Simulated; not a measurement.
**CdIn₂Se₄, one structure, two calculations**

Cell: a Materials Project structure (computed, not necessarily an observed phase).

```
Cd In Se
1.0
     0.00000    5.78825    5.78825
     5.78825    0.00000    5.78825
     5.78825    5.78825    0.00000
Cd In Se
2 4 8
Direct
  0.50000 0.50000 0.50000
  0.75000 0.75000 0.75000
  0.62500 0.12500 0.12500
  0.12500 0.12500 0.12500
  0.12500 0.62500 0.12500
  0.12500 0.12500 0.62500
  0.36548 0.36548 0.36548
  0.34644 0.88452 0.88452
  0.88452 0.88452 0.34644
  0.88452 0.34644 0.88452
  0.36548 0.36548 0.90356
  0.36548 0.90356 0.36548
  0.88452 0.88452 0.88452
  0.90356 0.36548 0.36548
```

Sites (sets of like atoms) are named by element and the number of their first atom in this list.

First run. Computed with an electronic-structure code: DFT, PBE, plane waves and PAW, scalar-relativistic, 420 eV cutoff, Γ-centred 5×5×5 k-points, Fermi–Dirac smearing 0.05 eV.

```tsv
site	atom	V_zz (10²¹ V/m²)	η
In	3	-1.49	0.00
Se	7	5.67	0.00
```

Second run. The same atoms and settings, except that the functional is r2SCAN and the cutoff is 500 eV.

Task: What does the second run give?

Result: 

```
site  atom   V_zz     η  change of V_zz
  In     3  -1.41  0.00           +0.08
  Se     7   4.89  0.00           -0.78
```

The largest change of V_zz is on Se, from 5.67 to 4.89. In per cent, |V_zz| changes by -14 on Se (all sites that start above 2). Sites without a gradient aren't listed. The first run finds no gap above 0.1 eV, the second does.

Without spin–orbit coupling (the program notes it for Cd and In) the gradients can shift by some per cent, and by up to a factor of two, as the program warns.
For the first run: With no gap above 0.1 eV, as in a metal, the gradients can converge slowly in k. Semilocal functionals make gaps too small and can close them, so the real compound need not be a metal.

Timing: of two timed runs behind this (inputs of 14 atoms), the shorter needed 39 s of wall time and the longer 82 s, on one thread of Arm Neoverse V2. Launch command: `dft run input.yaml --threads 1 --pin off --max-ram 2560MiB --backend cpu --events-out ev --progress --plain --runs-dir out`. The hosts were shared with other jobs. The program was a development build.
